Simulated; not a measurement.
Input and command of a calculation (plane waves; scalar-relativistic PAW potentials unless the input names others):

```yaml
crystal:
  lattice:
    - [3.29838539, -1.9097828448, -0.2606028229]
    - [3.29838539, 1.9097828448, -0.2606028229]
    - [-1.7086133048, 0.0, 6.6826779731]
  atom:
    - { symbol: "Y", position: [0.7592063158, 0.7592063158, 0.777537465] }
    - { symbol: "Y", position: [0.2407936842, 0.2407936842, 0.222462535] }
    - { symbol: O, position: [0.1218064811, 0.1218064811, 0.8654186992] }
    - { symbol: O, position: [0.8781935189, 0.8781935189, 0.1345813008] }
    - { symbol: F, position: [0.3700664244, 0.3700664244, 0.6102093622] }
    - { symbol: F, position: [0.6299335756, 0.6299335756, 0.3897906378] }
basis:
  ecutwfc: 420
kpoints:
  mp_grid: { grid: [6, 6, 8] }
hamiltonian:
  xc: pbe
scf:
  occupations: { method: gaussian, width: 0.05 }
  max_iter: 75
output:
  forces: true
  eigenvalues: true
  stress: true
```

```bash
dft run input.yaml --threads 1 --pin off --max-ram 2560MiB --backend cpu --events-out ev --progress --plain --runs-dir out
```

Task: Will this input run?

Result: The program refuses it, because of a misspelt key (the key crystal.atoms typed as atom). With the key spelt rightly it is accepted.

Abridged log:
```
Error: YAML parse error: error: line 6 column 3: unknown field `atom`, expected one of checkpoint, saddle_side, structure_sha256, lattice, periodic, space_group, setting, atoms, reduce_to_primitive, conventional_axes, supercell, defects, symmetry, host
 --> <input>:6:3
  |
4 |     - [3.29838539, 1.9097828448, -0.2606028229]
5 |     - [-1.7086133048, 0.0, 6.6826779731]
6 |   atom:
  |   ^ unknown field `atom`, expected one of checkpoint, saddle_side, structure_sha256, lattice, periodic, space_group, setting, atoms, reduce_to_primitive, conventional_axes, supercell, defects, symmetry, host
7 |     - { symbol: "Y", position: [0.7592063158, 0.7592063158, 0.77753…
8 |     - { symbol: "Y", position: [0.2407936842, 0.2407936842, 0.22246…
  |
```